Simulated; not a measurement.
**Mg2SnO4: a single-point run**

Wanted: field gradients for Mg2SnO4.

Method: Kohn-Sham DFT, with the functional, basis and potentials that each input names (as first typed).

## 1. The structure to begin with

Symmetry: Fd-3m, No. 227, cubic system. The conventional cell has a = 8.680 Å, b = 8.680 Å, c = 8.680 Å, α = 90.00°, β = 90.00°, γ = 90.00°. Around Mg (site symmetry -3m) lie 6 O at 2.10 Å. Sn (site symmetry -43m) has 4 O at 2.00 Å as nearest neighbours. O (site symmetry 3m) is surrounded by 1 Sn at 2.00 Å and 3 Mg at 2.10 Å.

As a file:

```
CELL_PARAMETERS angstrom
0.00000 4.33994 4.33994
4.33994 0.00000 4.33994
4.33994 4.33994 0.00000
ATOMIC_POSITIONS crystal
Mg 0.12500 0.12500 0.62500
Mg 0.12500 0.12500 0.12500
Mg 0.62500 0.12500 0.12500
Mg 0.12500 0.62500 0.12500
Sn 0.75000 0.75000 0.75000
Sn 0.50000 0.50000 0.50000
O 0.88274 0.35179 0.88274
O 0.35179 0.88274 0.88274
O 0.88274 0.88274 0.88274
O 0.36726 0.36726 0.89821
O 0.88274 0.88274 0.35179
O 0.36726 0.89821 0.36726
O 0.89821 0.36726 0.36726
O 0.36726 0.36726 0.36726
```

## 2. Input and run

Contents of input.yaml:

```yaml
crystal:
  lattice:
    - [0.0, 4.339942, 4.339942]
    - [4.339942, 0.0, 4.339942]
    - [4.339942, 4.339942, 0.0]
  atoms:
    - { symbol: Mg, position: [0.125, 0.125, 0.625] }
    - { symbol: Mg, position: [0.125, 0.125, 0.125] }
    - { symbol: Mg, position: [0.625, 0.125, 0.125] }
    - { symbol: Mg, position: [0.125, 0.625, 0.125] }
    - { symbol: Sn, position: [0.75, 0.75, 0.75] }
    - { symbol: Sn, position: [0.5, 0.5, 0.5] }
    - { symbol: O, position: [0.8827356667, 0.351793, 0.8827356667] }
    - { symbol: O, position: [0.351793, 0.8827356667, 0.8827356667] }
    - { symbol: O, position: [0.8827356667, 0.8827356667, 0.8827356667] }
    - { symbol: O, position: [0.3672643333, 0.3672643333, 0.898207] }
    - { symbol: O, position: [0.8827356667, 0.8827356667, 0.351793] }
    - { symbol: O, position: [0.3672643333, 0.898207, 0.3672643333] }
    - { symbol: O, position: [0.898207, 0.3672643333, 0.3672643333] }
    - { symbol: O, position: [0.3672643333, 0.3672643333, 0.3672643333] }
kpoints:
  mp_grid: { grid: [5, 5, 5] }
scf:
  occupations: { method: fermi_dirac, width: 0.02 }
  max_iter: 100
hamiltonian:
  xc: pbe
  pseudopotentials: { kind: paw }
  hubbard: { sites: [{ species: O, l: p, u_eff: 40.0 }] }
output:
  forces: true
  stress: true
  populations: true
  efg:
    quadrupole_moments_barn: { Mg: 0.1994, Sn: -0.132, O: -0.02558 }
    contact_densities: true
```

Launch:

```sh
$ dft run input.yaml --threads 1 --pin off --max-ram 2560MiB --backend cpu --events-out ev --progress --plain --runs-dir out
```

Q: Will this input give a usable result? If not, why, and what should change?

The program finished normally, with warnings (gradients without spin orbit). It gives a pressure of -23 GPa and a largest force of 4.5 eV/Å, which is large.

Look at the input: hamiltonian.hubbard.sites is [{species: O, l: p, u_eff: 40.0}]. The U is far outside the few eV that correlated shells need; it reshapes the shell's occupations.

The test: delete hamiltonian.hubbard.sites.

Of two timed runs behind this (inputs of 14 atoms), the shorter took 5.9 s of wall time and the longer 9 s, on one thread of Intel Xeon 6975P-C (Granite Rapids). The hosts were shared with other jobs. The program was a development build.
